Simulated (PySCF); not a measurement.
Runs of PySCF 2.14.0 on Si. Symmetry: Fd-3m, No. 227, cubic system. The conventional cell has a = 5.444 Å, b = 5.444 Å, c = 5.444 Å, α = 90.00°, β = 90.00°, γ = 90.00°. Si (site symmetry -43m) has 4 Si at 2.36 Å as nearest neighbours. 

| task | level | potentials or basis | k mesh | exponents discarded below (exp_to_discard) | conv_tol | relativity | symmetry | density cutoff | gap on the mesh (eV) |
| --- | --- | --- | --- | --- | --- | --- | --- | --- | --- |
| atomic charges | r2SCAN | pob-tzvp-rev2 (all-electron) | 2 × 2 × 2 | 0.1 1/bohr^2 | 1e-07 Ha | none | - | - | (b) |
| atomic charges | PBE0 form with 10 % exact exchange | DZVP-MOLOPT-HYB/GTH-HYB (UZH) (potentials made for PBE0) | 3 × 3 × 3 | 0.02 1/bohr^2 | 1e-07 Ha | - | no | 50 Ha | 1.40 |
| atomic charges | PBE0 form with 35 % exact exchange | DZVP-MOLOPT-HYB/GTH-HYB (UZH) (potentials made for PBE0) | 3 × 3 × 3 | 0.02 1/bohr^2 | 1e-07 Ha | - | no | 50 Ha | 2.95 |
| atomic charges | r2SCAN | gth-tzvp/gth-pbe (potentials made for PBE) | 2 × 2 × 2 | 0.02 1/bohr^2 | 1e-07 Ha | - | - | 50 Ha | (a) |
| excitation energies (Tamm-Dancoff) | HF | pob-tzvp-rev2 (all-electron) | 2 × 2 × 2 | 0.1 1/bohr^2 | 1e-08 Ha | none | - | - | 8.69 |

Alike in all rows: no spin polarisation; cell as given; smearing fixed; the mesh is coarse, so values aren't converged.

Problem. Estimate the missing entries.

Solution. (a) 0.81; (b) 1.10.

Caveats: all runs use coarse meshes; the basis of atomic orbitals isn't converged, which shifts pressures, moduli and gaps; on so small a mesh gaps with full-range exact exchange can be off by tenths of an eV to over 1 eV (some runs); an odd mesh through Γ misses points on the zone boundary, where band edges often lie (some runs); the default atom-centred grid shifts energies of crystals by up to some 10 meV an atom and pressures by some 0.5 GPa (some runs); mesh and basis are far too small for converged many-body values: gaps can be off by tenths of an eV to over 1 eV, and much correlation energy is missing (some runs); the iterative solver can pass over a root and still report convergence (some runs).

A gap of «none» marks a metal or a gap under the smearing width.

The runs don't all hold the same shells in valence.

Runs at the PBE level aren't shown here.

Timing: 5 timed runs behind this (inputs of 2 atoms) needed 11 to 66 s of wall time each (median 33 s), on 4 threads of various AMD EPYC and Intel Xeon processors. The hosts were shared with other jobs.
